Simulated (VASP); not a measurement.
Crystal: BiClO.

```
Bi Cl O
1.0
     3.88551    0.00000    0.00000
     0.00000    3.88551    0.00000
     0.00000    0.00000    7.34890
Bi Cl O
2 2 2
Cartesian
  0.0000 1.9428 4.9308
  1.9428 0.0000 2.4181
  1.9428 0.0000 6.2671
  0.0000 1.9428 1.0818
  1.9428 1.9428 3.6745
  0.0000 0.0000 3.6745
```

```yaml
Program: VASP 6.6.1
Task: relaxation of cell and atoms
Functional: BLYP
Dispersion: D4
Potentials_or_basis: VASP PAW PBE potentials, release 64 (Bi_d, Cl, O)
Cutoff: 600 eV
k_mesh: 7 × 7 × 4
Occupations: fermi-dirac, width 0.05 eV
Spin: no spin polarisation
```

At the start: pressure 3.9 GPa; volume 18.49 Å³/atom.

Problem. How do energy, volume and symmetry change on relaxing?

Solution. Over 14 steps the energy falls by 9.7 meV/atom and the volume is 18.97 Å³/atom (+2.6 %); space group P4/nmm (No. 129, to 0.05 Å).

Step by step:
```
step  energy change (eV)  largest force (eV/Å)  pressure (GPa)  volume (Å³)
   1              0.0000                0.6378            3.87       110.95
   2             -0.0081                0.6000           -3.16       118.27
   3             -0.0541                0.0945           -0.03       114.66
   4             -0.0541                0.0960            0.04       114.58
   5             -0.0552                0.0753            0.00       114.62
   6             -0.0559                0.1124           -0.10       114.70
   7             -0.0566                0.0898           -0.14       114.60
   8             -0.0576                0.0217           -0.26       114.29
   9             -0.0579                0.0365            0.17       113.66
  10             -0.0579                0.0317            0.02       113.87
  11             -0.0579                0.0316            0.03       113.86
  12             -0.0579                0.0337            0.09       113.78
  13             -0.0579                0.0322            0.04       113.85
  14             -0.0580                0.0061            0.00       113.83
```

Final structure:
```
CELL_PARAMETERS angstrom
3.93906 0.00000 0.00000
0.00000 3.93906 0.00000
0.00000 0.00000 7.33597
ATOMIC_POSITIONS crystal
Bi 0.00000 0.50000 0.67446
Bi 0.50000 0.00000 0.32554
Cl 0.50000 0.00000 0.85770
Cl 0.00000 0.50000 0.14230
O 0.50000 0.50000 0.50000
O 0.00000 0.00000 0.50000
```

The cell as given is a measured one (18.49 Å³/atom); BLYP+D4 puts the equilibrium volume +2.6 % from it, thermal expansion not counted.

Caveat: the PAW data sets were made with another functional, which shifts forces and pressure a little.

Time and hardware: the BLYP+D4 cell relaxation behind this (6 atoms in its input) took 22 min of wall time on one MPI rank of AMD EPYC 7R13 (Zen 3). The command was `mpirun -np 1 vasp_std > vasp.out`. The host was shared with other jobs, which can slow a run.
